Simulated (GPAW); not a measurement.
TiS in GPAW: convergence with convergence criteria

Input of the first run (convergence criteria density=0.001 energy=0.01 eigenstates=0.0001); the others differ in this setting and in those tied to it:

File run.py:

```python
from ase import Atoms
from ase.dft.bandgap import bandgap
from ase.io import write
from ase.units import GPa
from gpaw import GPAW, PW

atoms = Atoms(['Ti', 'S'],
              cell=[[3.2671707815, 0.0, 0.0],
                    [-1.6335853908, 2.8294528953, 0.0],
                    [0.0, 0.0, 3.21706211]],
              scaled_positions=[[0.6666666667, 0.3333333333, 0.0],
                                [0.0, 0.0, 0.5]],
              pbc=True)

calc = GPAW(mode=PW(600),
            xc='LDA',
            kpts={'size': (7, 7, 6), 'gamma': True},
            occupations={'name': 'fermi-dirac', 'width': 0.05},
            nbands=19,
            convergence={'density': 0.001, 'energy': 0.01, 'eigenstates': 0.0001},
            maxiter=100,
            txt='gpaw.txt')
atoms.calc = calc
energy = atoms.get_potential_energy()
forces = atoms.get_forces()
stress = atoms.get_stress()
calc.write('gs.gpw')
write('result.traj', atoms)
print(f'Energy: {energy:.6f} eV')
print('Forces (eV/A):')
print(forces.round(4))
print('Stress (GPa):', (stress / GPa).round(3))
print('Fermi level:', round(calc.get_fermi_level(), 4), 'eV')
print(f'Gap: {bandgap(calc)[0]:.4f} eV, direct: {bandgap(calc, direct=True)[0]:.4f} eV')
```

Potentials or basis: the program's PAW data sets (release 1.2.1) made for this functional, pw.

Run with:

```bash
$ OMP_NUM_THREADS=1 python run.py
```

The cell comes from a database or a generator and needn't be the stable form of this composition.

Hardware: 1 thread of Arm Neoverse V2 (shared host).

```tsv
convergence criteria	energy less the tightest run, at zero smearing (meV/atom)	SCF cycles	CPU time (s)	peak memory (GiB)
density=0.001 energy=0.01 eigenstates=0.0001	0.00	7	6.5	0.14
default	0.00	9	7.9	0.14
density=1e-05 energy=1e-05	0.00	10	8.3	0.14
density=1e-05 forces=0.0001	0.00	11	8.7	0.14
density=1e-06 energy=1e-06 eigenstates=1e-10	0.00	11	9.4	0.14
```

Against the tightest run, the energy stays within 1 meV/atom from density=0.001 energy=0.01 eigenstates=0.0001 on. The tightest run that finished is the yardstick and may itself not be fully converged.
